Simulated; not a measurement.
## Response of SnS to small distortions

```
CELL_PARAMETERS angstrom
0.00000 2.90000 2.90000
2.90000 0.00000 2.90000
2.90000 2.90000 0.00000
ATOMIC_POSITIONS crystal
Sn 0.50000 0.50000 0.50000
S 0.00000 0.00000 0.00000
```

Atoms are numbered in the order listed.

Conventional cell: a = 5.800 Å, b = 5.800 Å, c = 5.800 Å, α = 90.00°, β = 90.00°, γ = 90.00°. Sn (atom 1) has 6 S at 2.90 Å as nearest neighbours. S (atom 2) is surrounded by 6 Sn at 2.90 Å.

The cell is COD entry 1537798, as deposited and not checked against the literature; nothing was relaxed.

No spin–orbit coupling, which matters for the heavy atoms here.

Level of theory: DFT, PBEsol, all-electron LAPW, scalar-relativistic.

Sampling and basis: a Γ-centred 9×9×9 k mesh, Fermi–Dirac smearing of 0.03 eV, basis error target 0.5 meV/atom, no spin polarisation.

The unchanged cell is at -1.68 GPa.

x, y and z are the Cartesian axes of the cell as listed; fractional coordinates follow a strain, and an engineering shear is twice the off-diagonal strain component.

Problem. One change gave: energy change under 1 meV/atom; stress change (xx, yy, zz, yz, xz, xy) 0.00, 0.00, 0.00, 0.20, 0.20, 0.20 GPa, compression positive. Which change was it?
A. equal xy, yz and zx engineering shear strains of -1 %
B. equal xy, yz and zx engineering shear strains of +2 %
C. equal xy, yz and zx engineering shear strains of +3 %
D. equal xy, yz and zx engineering shear strains of -2 %
E. equal xy, yz and zx engineering shear strains of +1 %
F. equal xy, yz and zx engineering shear strains of -3 %

Solution. A. For equal xy, yz and zx engineering shear strains of -3 %: energy change +4 meV/atom; stress change (xx, yy, zz, yz, xz, xy) -0.02, -0.02, -0.02, 0.58, 0.58, 0.58 GPa, compression positive. For equal xy, yz and zx engineering shear strains of +2 %: energy change +2 meV/atom; stress change (xx, yy, zz, yz, xz, xy) -0.01, -0.01, -0.01, -0.42, -0.42, -0.42 GPa, compression positive. For equal xy, yz and zx engineering shear strains of -2 %: energy change +2 meV/atom; stress change (xx, yy, zz, yz, xz, xy) -0.01, -0.01, -0.01, 0.39, 0.39, 0.39 GPa, compression positive. For equal xy, yz and zx engineering shear strains of +1 %: energy change under 1 meV/atom; stress change (xx, yy, zz, yz, xz, xy) 0.00, 0.00, 0.00, -0.21, -0.21, -0.21 GPa, compression positive. For equal xy, yz and zx engineering shear strains of +3 %: energy change +4 meV/atom; stress change (xx, yy, zz, yz, xz, xy) -0.02, -0.02, -0.02, -0.64, -0.64, -0.64 GPa, compression positive.

Cost: 7 timed runs behind this (inputs of 2 atoms) took 15 to 24 s of wall time each (median 22 s), on one thread of Arm Neoverse V1 or Intel Xeon Platinum 8175M (Skylake/Cascade Lake). Launch command: `dft run input.yaml --threads 1 --pin off --max-ram 3072MiB --backend cpu --events-out ev --progress --plain --runs-dir out`. The hosts were shared, and the program was a development build.
